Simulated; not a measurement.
A 9-atom cell of SiO2 (P3_121) from a materials database: a single-point calculation (r2SCAN). The cell was relaxed with r2SCAN and then strained (epitaxial +3.0 % in the xy plane, free normal strain -0.58 %), with the atoms relaxed again with r2SCAN; k points keep the names of the unstrained zone.

Input (YAML):
```yaml
crystal:
  lattice:
    - [5.0671313585, 0.0, 0.0]
    - [-2.5335656792, 4.3882644808, 0.0]
    - [0.0, 0.0, 5.3835149793]
  atoms:
    - { symbol: Si, position: [0.5207796944, 0.5207796944, 0.0] }
    - { symbol: Si, position: [0.0, 0.4792203056, 0.6666666667] }
    - { symbol: Si, position: [0.4792203056, 0.0, 0.3333333333] }
    - { symbol: O, position: [0.2501576993, 0.4174764483, 0.7986123627] }
    - { symbol: O, position: [0.5825235517, 0.8326812511, 0.1319456961] }
    - { symbol: O, position: [0.1673187489, 0.7498423007, 0.4652790294] }
    - { symbol: O, position: [0.4174764483, 0.2501576993, 0.2013876373] }
    - { symbol: O, position: [0.7498423007, 0.1673187489, 0.5347209706] }
    - { symbol: O, position: [0.8326812511, 0.5825235517, 0.8680543039] }
kpoints:
  mp_grid: { grid: [6, 6, 6] }
  band_path:
    path:
      - [0.0, 0.0, 0.0]
      - [0.5, 0.0, 0.0]
      - [0.3333333333, 0.3333333333, 0.0]
      - [0.0, 0.0, 0.5]
      - [0.5, 0.0, 0.5]
      - [0.3333333333, 0.3333333333, 0.5]
      - [0.0, 0.0, 0.05]
    npoints: 1
hamiltonian:
  xc: r2scan
scf:
  occupations: { method: fixed }
  n_extra_bands: 6
output:
  forces: true
  stress: true
  eigenvalues: true
  write_density: true
  write_potential: true
  elf: true
  volumetric_format: npy
```

Run as `dft run input.yaml --threads 2 --pin off --max-ram 20275MiB --backend cpu --events-out ev --progress --plain --runs-dir out`. It took 13 s on 2 threads of AMD EPYC 7R13 Processor (Zen 3), on a shared host, load about 2.5 per core; peak host memory 0.64 GiB.

Abridged output:
```
scf.n_extra_bands = 6 over 24 filled bands (N_el = 48.0): the run solves 30 bands
Pseudopotential: Si, paw, valence charge 4, recommended cutoff 500 eV (meta_gga)
Pseudopotential: O, paw, valence charge 6, recommended cutoff 500 eV (meta_gga)
Functional definition: r2SCAN
Crystal: 9 atoms, lattice volume = 119.707 Å³
Basis set: ecut = 500 eV, 3091 PW (Γ)
Symmetry: 6 space group operations
Space group: P3121 (ITA 152)
k-points: 34 of 216 (time reversal used)
SCF iter   1: HF=-5339.989311 eV  Δρ=6.59e-3  dr2=5.16e-2
preconditioner: auto → Resta (q_TF=auto, 2.343 Å⁻¹)  ε∞=2.8  [insulator: Δε(μ)=6.432 eV  ℏωp=23.5 eV]
SCF iter   2: HF=-5340.239127 eV  Δρ=4.51e-3  dr2=1.74e-2
SCF iter   3: HF=-5340.236201 eV  Δρ=5.12e-4  dr2=1.38e-4
SCF iter   4: HF=-5340.236316 eV  Δρ=2.01e-4  dr2=2.59e-5
SCF iter   5: HF=-5340.236324 eV  Δρ=7.59e-5  dr2=6.98e-6
SCF iter   6: HF=-5340.236325 eV  Δρ=3.81e-5  dr2=1.89e-6
SCF iter   7: HF=-5340.236325 eV  Δρ=6.42e-6  dr2=5.16e-8
SCF 1 converged in 7 iterations: F = -5340.236325 eV  dr2 = 5.16e-8
Free energy (F): -5340.236325 eV
Fermi energy:    1.587005 eV
--- Per-component energies (eV) ---
  E_band       = -265.695561
  E_kinetic    = 1214.025672
  E_local      = -3090.427272
  E_nonlocal   = 353.445499
  E_hartree    = 1119.808324
  E_xc         = -599.654191
  E_vxc        = -793.806464
  E_paw        = -2525.599086
  E_vpaw       = -238.573706
  E_vtau       = 50.023050
  E_ewald      = -1811.420512
  E_core_change = -0.420944
--- Forces (eV/Å), atoms counted from 1 ---
  atom   1  Si      0.00053      0.00092      0.00000
  atom   2  Si      0.00053    -0.00092      0.00000
  atom   3  Si    -0.00106      0.00000      0.00000
  atom   4  O     -0.00020      0.00133      0.00066
  atom   5  O     -0.00105    -0.00083      0.00066
  atom   6  O       0.00125    -0.00049      0.00066
  atom   7  O       0.00125      0.00049    -0.00066
  atom   8  O     -0.00105      0.00083    -0.00066
  atom   9  O     -0.00020    -0.00133    -0.00066
--- Stress (GPa, compression-positive) ---
       -2.408548       0.000000       0.000000
        0.000000      -2.408548       0.000000
        0.000000       0.000000       0.010571
  P = ⅓ Tr σ = -1.6022 GPa (-16.022 kbar)
```

bands.tsv, columns around the gap (it counts bands from 0):
```tsv
# k_distance	band_19	band_20	band_21	band_22	band_23	band_24	band_25	band_26	band_27
# fermi_ev = 1.587005
# [0, 0, 0] at k_distance = 0.000000
# [0.5, 0, 0] at k_distance = 0.715908
# [0.3333333333, 0.3333333333, 0] at k_distance = 1.129237
# [0, 0, 0.5] at k_distance = 2.141119
# [0.5, 0, 0.5] at k_distance = 2.857027
# [0.3333333333, 0.3333333333, 0.5] at k_distance = 3.270357
# [0, 0, 0.05] at k_distance = 4.249745
# levels_relative_to = fermi_ev
0.000	-0.948	-0.948	-0.534	-0.376	-0.376	6.397	9.901	9.901	10.226
0.716	-1.121	-1.118	-0.863	-0.262	-0.011	8.612	9.382	10.361	10.465
1.129	-1.374	-1.374	-0.433	-0.433	0.000	9.360	9.360	9.895	10.587
2.141	-1.619	-1.231	-0.129	-0.129	-0.123	8.358	8.358	9.627	10.736
2.857	-1.172	-0.901	-0.755	-0.632	-0.267	9.507	10.024	10.170	10.357
3.270	-0.930	-0.930	-0.795	-0.639	-0.639	9.674	10.281	10.281	10.682
4.250	-1.045	-0.882	-0.528	-0.428	-0.305	6.422	9.892	9.904	10.150
```
In order the rows are Γ, M, K, A, L, H, Γ–A (0.10).

Planar averages along the third cell vector, from rho_z.tsv and v_z.tsv (valence density with its augmentation; electrostatic potential energy of an electron, of which only differences have a meaning):

| z (Å) | ρ (e/Å³) | v_es (eV) |
| --- | --- | --- |
| 0.00 | 0.197 | 2.33 |
| 0.40 | 0.365 | 1.84 |
| 0.67 | 0.548 | 1.44 |
| 1.08 | 0.571 | 1.41 |
| 1.35 | 0.397 | 1.78 |
| 1.75 | 0.199 | 2.30 |
| 2.15 | 0.333 | 1.89 |
| 2.42 | 0.522 | 1.48 |
| 2.83 | 0.589 | 1.39 |
| 3.10 | 0.430 | 1.70 |
| 3.50 | 0.206 | 2.22 |
| 3.90 | 0.304 | 1.91 |
| 4.17 | 0.493 | 1.54 |
| 4.58 | 0.603 | 1.37 |
| 4.85 | 0.462 | 1.61 |
| 5.25 | 0.217 | 2.13 |

The r2SCAN gap is indirect, 6.40 eV (K to Γ), below the direct gap of 6.73 eV at Γ–A (0.10 of the way from Γ). The gap is the least over the mesh and the extra points. The mean pressure at these positions is -1.60 GPa, compression counted positive.

Spin-unpolarised throughout; all numbers are computed.
